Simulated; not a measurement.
## A series in space group Pm-3m

All 3 crystals share space group Pm-3m (No. 221) and the same kinds of sites, 2 atoms in the primitive cell. They are database entries and needn't be the stable phases. The set is a selection: crystals with no linear-response run were left out. Cells are relaxed by PAW under the functional.

Quantity: dielectric response and Born charges by linear response (direction means). Level: LDA, PAW on the program's default frozen-core files (fitted under PBE), scalar-relativistic.

| crystal | cell (conventional) | k mesh | smearing (eV) |
| --- | --- | --- | --- |
| TlCl | a = 3.694 Å | 6×6×6 | none |
| CsCl | a = 3.969 Å | 6×6×6 | none |
| CsAu | a = 4.047 Å | 6×6×6 | none |

Task: Rank them by ε₀, lowest first.
A. CsAu
B. TlCl
C. CsCl

Result: C (7.3), A (9.8), B (44.5).

All values:

```json
{"crystal": "TlCl", "ε∞": "6.34", "largest |Z*| (e)": "2.17", "ε₀": "44.5"}
{"crystal": "CsCl", "ε∞": "3.16", "largest |Z*| (e)": "1.35", "ε₀": "7.3"}
{"crystal": "CsAu", "ε∞": "6.90", "largest |Z*| (e)": "1.17", "ε₀": "9.8"}
```

Caveats: frozen-core PAW files fitted under PBE, their cores solved anew for the functional of the run; no spin-orbit coupling on heavy atoms (TlCl, CsAu); zone-boundary modes aren't tested; field response not resolved by the mesh (TlCl, CsAu); semilocal gaps are low, so ε∞ comes out large.

Run times: 3 timed runs behind this (LDA phonon) needed 9.4 to 22 s of wall time each, on 1 to 2 threads of Arm Neoverse V1 or Intel Xeon 6975P-C (Granite Rapids). Launch command of the longest: `dft run input.yaml --threads 2 --pin off --max-ram 5120MiB --backend cpu --events-out ev --progress --plain --runs-dir out`. The hosts were shared, and the program was a development build.
